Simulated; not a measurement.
Runs of the program on CaSb2. Symmetry: P2_1/m, No. 11, monoclinic system. The conventional cell has a = 4.697 Å, b = 4.271 Å, c = 9.001 Å, α = 90.00°, β = 103.03°, γ = 90.00°. Sb (site symmetry m) is surrounded by 2 Sb at 2.96 Å and 4 Ca at 3.28 Å. Sb (site symmetry m) is surrounded by 2 Sb at 2.91 Å and 2 Ca at 3.30 to 3.35 Å. Ca (site symmetry m) is surrounded by 10 Sb at 3.28 to 3.73 Å. The cell is a database's computed one.

| task | level | spin | cell | k mesh | smearing | points for each segment of the path | gap on the mesh (eV) | pressure (GPa) | relaxed volume (Å³/atom) | largest force (eV/Å) |
| --- | --- | --- | --- | --- | --- | --- | --- | --- | --- | --- |
| band structure | PBE | off | as given | 6 × 6 × 3 | fermi-dirac 0.05 eV | 14 | none | 0.3 | - | 0.34 |
| relaxation of cell and atoms | PBE | off | relaxed | 6 × 6 × 3 | fermi-dirac 0.05 eV | - | - | 0.0 | 28.76 | 0.01 |
| relaxation of cell and atoms | PBEsol | off | relaxed | 6 × 6 × 3 | fermi-dirac 0.05 eV | - | - | 0.0 | 27.14 | - |
| single point | PBE | off | as given | 6 × 6 × 3 | gaussian 0.011 eV | - | - | 0.2 | - | 0.38 |
| relaxation of cell and atoms | LDA | off | relaxed | 6 × 6 × 3 | fermi-dirac 0.05 eV | - | - | 0.0 | (a) | - |
| band structure | PBE | SOC, no magnetisation | as given | 5 × 5 × 3 | fermi-dirac 0.05 eV | 14 | none | 0.3 | - | 0.18 |
| band structure | LDA | off | as given | 6 × 6 × 3 | fermi-dirac 0.05 eV | 14 | none | -3.5 | - | 0.18 |
| band structure | LDA | SOC, no magnetisation | as given | 5 × 5 × 3 | fermi-dirac 0.05 eV | 14 | none | -3.4 | - | 0.04 |
| band structure | PBEsol | off | as given | 6 × 6 × 3 | fermi-dirac 0.05 eV | 14 | none | (b) | - | 0.27 |

Alike in all rows: potentials or basis built-in PAW; cutoff (eV) 420.

Question: Estimate the missing entries.

Answer: (a) 26.22; (b) -2.0.

Caveats: the PAW data sets come from PBE, with cores solved anew for the run's functional, which leaves a small shift of forces and pressure (some runs); spin-orbit coupling is left out, which moves the levels of the heavy elements (some runs); the plane-wave basis is chosen anew once the cell has moved, so the energies of steps on either side of that aren't comparable (some runs).

A k mesh can miss the band edges, and rows without SOC leave out spin-orbit coupling on Sb.

A gap of «none» marks a metal or a gap under the smearing width.

Timing: 9 timed runs behind this (inputs of 6 atoms) took 4.6 s to 3.8 min of wall time each (median 32 s), on 2 threads of Intel Xeon 6975P-C (Granite Rapids). Of these: PBE single point, 4.6 s; PBEsol band structure, 13 s; PBE band structure, 15 s; LDA cell relaxation, 33 s; PBEsol cell relaxation, 35 s; LDA band structure with spin-orbit coupling, 3.8 min. Launch command: `dft run input.yaml --threads 2 --pin off --max-ram 5632MiB --backend cpu --events-out ev --progress --plain --runs-dir out`. This isn't a like-for-like benchmark. The hosts were shared, and the program was a development build.
